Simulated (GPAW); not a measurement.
# In2Au: relaxation of cell and atoms with revPBE

Crystal: In2Au.

```xyz
3
Lattice="0.0000 3.2510 3.2510 3.2510 0.0000 3.2510 3.2510 3.2510 0.0000" Properties=species:S:1:pos:R:3 pbc="T T T"
Au    0.0000    0.0000    0.0000
In    4.8765    4.8765    4.8765
In    1.6255    1.6255    1.6255
```

| Property | Result |
| --- | --- |
| Program | GPAW 26.7.0 |
| Task | relaxation of cell and atoms |
| Functional | revPBE |
| Potentials or basis | the program's PAW data sets (release 1.2.1) made for this functional |
| Cutoff | 600 eV |
| Basis | pw |
| k mesh | 7 × 7 × 7 |
| Occupations | fermi-dirac, width 0.05 eV |
| Spin | no spin polarisation |
| Maxiter | 150 |
| Optimizer | FIRE |
| Fmax | 0.02 eV/Å |
| Max steps | 40 |
| Convergence | density=1e-05 forces=0.0001 |

| Item | Value |
| --- | --- |
| Relaxed volume | 25.76 Å³/atom |
| Relaxed cell | a = 4.781 Å, b = 4.781 Å, c = 4.781 Å, α = 60.00°, β = 60.00°, γ = 60.00° |
| Space group after relaxing (to 0.05 Å) | Fm-3m (No. 225) |
| Energy gained by relaxing | 59.8 meV/atom |
| Ionic steps | 15 |
| Pressure after relaxing | -0.1 GPa |
| Band gap on the k mesh | none (metal or under the smearing width) |

Step by step:
| step | energy change (eV) | largest force (eV/Å) | pressure (GPa) | volume (Å³) |
| --- | --- | --- | --- | --- |
| 1 | 0.0000 | 0.0000 | 7.24 | 68.72 |
| 2 | -0.0303 | 0.0000 | 6.42 | 69.44 |
| 3 | -0.0795 | 0.0000 | 5.04 | 70.81 |
| 4 | -0.1316 | 0.0000 | 3.31 | 72.75 |
| 5 | -0.1687 | 0.0000 | 1.43 | 75.12 |
| 6 | -0.1789 | 0.0000 | -0.37 | 77.74 |
| 7 | -0.1789 | 0.0000 | -0.36 | 77.73 |
| 8 | -0.1790 | 0.0000 | -0.35 | 77.71 |
| 9 | -0.1790 | 0.0000 | -0.33 | 77.67 |
| 10 | -0.1791 | 0.0000 | -0.30 | 77.63 |
| 11 | -0.1792 | 0.0000 | -0.27 | 77.58 |
| 12 | -0.1792 | 0.0000 | -0.23 | 77.51 |
| 13 | -0.1793 | 0.0000 | -0.18 | 77.44 |
| 14 | -0.1793 | 0.0000 | -0.13 | 77.36 |
| 15 | -0.1793 | 0.0000 | -0.07 | 77.27 |

Final structure:
```cif
data_structure
_symmetry_space_group_name_H-M 'P 1'
_symmetry_Int_Tables_number 1
_cell_length_a 4.7808
_cell_length_b 4.7808
_cell_length_c 4.7808
_cell_angle_alpha 60.000
_cell_angle_beta 60.000
_cell_angle_gamma 60.000
_cell_volume 77.27
loop_
_atom_site_label
_atom_site_type_symbol
_atom_site_fract_x
_atom_site_fract_y
_atom_site_fract_z
_atom_site_occupancy
Au1 Au 0.00000 0.00000 0.00000 1
In1 In 0.75000 0.75000 0.75000 1
In2 In 0.25000 0.25000 0.25000 1
```

Levels at points of the mesh, in eV from the Fermi level:
| k point | band 16 | band 17 | band 18 | band 19 | band 20 | band 21 |
| --- | --- | --- | --- | --- | --- | --- |
| (0.00, 0.00, 0.00) | -4.44 | -0.22 | 2.76 | 2.76 | 2.76 | 3.51 |

Wall time 7.2 min on 1 thread of Arm Neoverse V1, on a shared host, peak memory 0.35 GiB.

Caveat: with these Cu and Au data sets, volumes or pressures lay over 1.5 % or 2 GPa off other programs in two to four cells of ten; the real-space grid changes only in steps as the cell moves; the volume moved by +12 % from the deposited cell, more than functionals usually miss. Spin-orbit coupling is left out, which matters for the levels of Au.
